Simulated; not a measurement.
An input for the program (NiO2):

File input.yaml:

```yaml
crystal:
  lattice:
    - [2.798781865, 0.0, 0.0]
    - [-1.3993909325, 2.4238161948, 0.0]
    - [0.0, 0.0, 4.618273]
  atoms:
    - { symbol: Ni, position_ang: [-0.0237056824, 0.0155318142, 2.3706241867], spin: -0.38 }
    - { symbol: O, position_ang: [0.0173048683, 1.6451797851, 1.3587605724] }
    - { symbol: O, position_ang: [1.4188998415, 0.8069102256, 3.2398801491] }
kpoints:
  mp_grid: { grid: [8, 8, 4] }
scf:
  occupations: { method: methfessel_paxton, width: 0.15 }
hamiltonian:
  xc: pbesol
  dispersion: d3bj
  pseudopotentials: { kind: all_electron, datasets: crystal }
  hubbard:
    occupation_matrices:
      s0_down:
        matrix:
          - [0.98, 0.0, 0.0, 0.0, 0.0]
          - [0.0, 0.98, 0.0, 0.0, 0.0]
          - [0.0, 0.0, 0.98, 0.0, 0.0]
          - [0.0, 0.0, 0.0, 0.98, 0.0]
          - [0.0, 0.0, 0.0, 0.0, 0.98]
      s0_up:
        matrix:
          - [0.940907, 0.116187, 0.133551, -0.041563, -0.054208]
          - [0.116187, 0.634687, -0.39692, 0.123526, 0.161109]
          - [0.133551, -0.39692, 0.523761, 0.141987, 0.185187]
          - [-0.041563, 0.123526, 0.141987, 0.935812, -0.057632]
          - [-0.054208, 0.161109, 0.185187, -0.057632, 0.904833]
    sites:
      - { site: 0, l: d, u_eff: 7, starting_ns: [{ spin: down, occupation_matrix: s0_down }, { spin: up, occupation_matrix: s0_up }] }
    double_counting: amf
    projectors: augmentation-sphere
magnetization:
  spin_polarized: true
output:
  forces: true
  stress: true
relax:
  f_tol: 0.005
  max_steps: 60
```

Potentials or basis: all-electron PAW datasets made for the crystal.

Command:

```sh
$ dft run input.yaml --threads 4 --pin off --max-ram 10240MiB --backend cpu --events-out ev --progress --plain --runs-dir out
```

What does the program do with it?

The run stopped without a result. It printed:

Output:

```text
Error: inconsistent input (hamiltonian.hubbard.sites[].starting_ns, hamiltonian.hubbard.projectors): no run on orbitals of augmentation spheres has been started from typed occupations: leave starting_ns out
```

Cost: the PBEsol+D3(BJ)+U relaxation behind this (3 atoms in its input) lasted 0.23 s of wall time on 4 threads of Arm Neoverse V1, with a peak memory of 0.12 GiB. The host was shared with other jobs. The program was a development build.
